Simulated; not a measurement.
**TaRu (P4/mmm), a vibration from a frozen displacement**

The calculation used DFT r2SCAN, scalar-relativistic, plane waves, PAW. The runs took a 500 eV cutoff, a Γ-centred 16×16×14 mesh and Gaussian smearing (0.15 eV). Spin–orbit coupling is left out, which matters for the heavy elements here. No spin polarisation. Energies are free energies at this smearing, counted from the undisturbed cell; pressure is positive in compression.

Reference structure (as given, not relaxed at this level; it stands at -1.3 GPa, and it needn't be the usual structure):

```xyz
2
Lattice="3.0530 0.0000 0.0000 0.0000 3.0530 0.0000 0.0000 0.0000 3.3890" Properties=species:S:1:pos:R:3 pbc="T T T"
Ta    1.5265    1.5265    1.6945
Ru    0.0000    0.0000    0.0000
```

Every Ru atom is moved by x along the Cartesian unit vector (-0.556, -0.556, -0.617); the cell and all other atoms stay fixed. The cell's volume is 31.59 Å³; the moved atoms weigh 101.070 u together and the others 180.948 u. Some rows repeat others by symmetry and weren't run.

```csv
x (Å),ΔE (meV/cell),total force on the moved atoms along the move (eV/Å),pressure (GPa)
-0.5000,879.84,4.6125,21.1058
-0.4375,627.09,3.5217,15.3532
-0.3750,434.48,2.6797,10.5984
-0.3125,287.85,2.0366,6.7547
-0.2500,177.40,1.5177,3.7489
-0.1250,41.92,0.6847,-0.0519
0.0000,0.00,0.0000,-1.2527
0.1250,41.92,-0.6847,-0.0519
0.2500,177.40,-1.5177,3.7489
0.3125,287.85,-2.0366,6.7547
0.3750,434.48,-2.6797,10.5984
0.4375,627.09,-3.5217,15.3532
0.5000,879.84,-4.6125,21.1058
```

Question: What frequency belongs to this motion?

Answer: The force constant is k = −dF/dx = 5.478 eV/Å², from the parabola through x = -0.1250, 0 and 0.1250. In every cell the moved atoms swing against the rest, so the mass is μ = m₁m₂/(m₁ + m₂) = 64.848 u, and ν̃ = 521.5 cm⁻¹ × √(|k|/μ) = 152 cm⁻¹, at this cell's pressure of -1.3 GPa. Steps this long are already anharmonic: the energies of the same points give k = 5.366 eV/Å², so the harmonic k is uncertain by that gap or more. The pattern needn't be a normal mode: ν̃² is then a weighted mean of the squared nonzero frequencies at the zone centre of this cell, so it lies between the lowest and the highest of them.

Question: How far does the harmonic law reach?

Answer: At x = -0.500 Å, kx²/2 = 684.72 meV against the computed 879.84 meV (+28.5 %): the well stiffens in this direction at large amplitude.

Question: The pressure changes with x². What does that say about the frequency under compression?

Answer: With E = k(V)x²/2, k ∝ V^(−2γ) and x scaling with the cell as V^(1/3), P − P0 = −∂E/∂V = (2γ − 2/3) ΔE/V. At x = 0.2500 Å, V(P − P0) = 31.59 × 5.00161 / 160.2 eV = 986.11 meV and ΔE = 177.40 meV, so γ = 1/3 + V(P − P0)/(2ΔE) = 3.11. This is the Grüneisen parameter of the motion under uniform scaling of the cell: shrinking the cell evenly by 1 % in volume raises the frequency by about 3.11 %.

In a metal these slopes depend on the k mesh and the smearing.

The Ru sublattice sits in a single well along this path, with a restoring force that grows faster than the displacement. The move points straight at a Ta neighbour, shortening one Ta–Ru contact while stretching the opposite one. Inversion symmetry cancels the odd terms in the energy, so the leading anharmonicity is quartic. Its hardening sign probably reflects the steep overlap repulsion in the shortened contact, which outweighs the softening of the stretched one.

The same repulsion plausibly explains the Grüneisen parameter of 3.11: compression brings the atoms onto a steeper part of their interaction. The rise in pressure with displacement also means that exciting this motion favours a larger volume, a positive contribution to thermal expansion.

The positive curvature shows resistance to this uniform sublattice shift, but it doesn't establish dynamical stability of the tetragonal cell, since shear strains and zone-boundary shuffles, the usual routes of martensitic change in such alloys, remain untested.

Time and hardware: 6 of the runs behind this (r2SCAN single point; inputs of 2 atoms) took 1.8 to 2.6 min of wall time each (median 1.9 min), on one thread of Arm Neoverse V1. Launch command: `dft run input.yaml --threads 1 --pin off --max-ram 2560MiB --backend cpu --events-out ev --progress --plain --runs-dir out`. The hosts were shared, so the times are rough. The program was a development build.
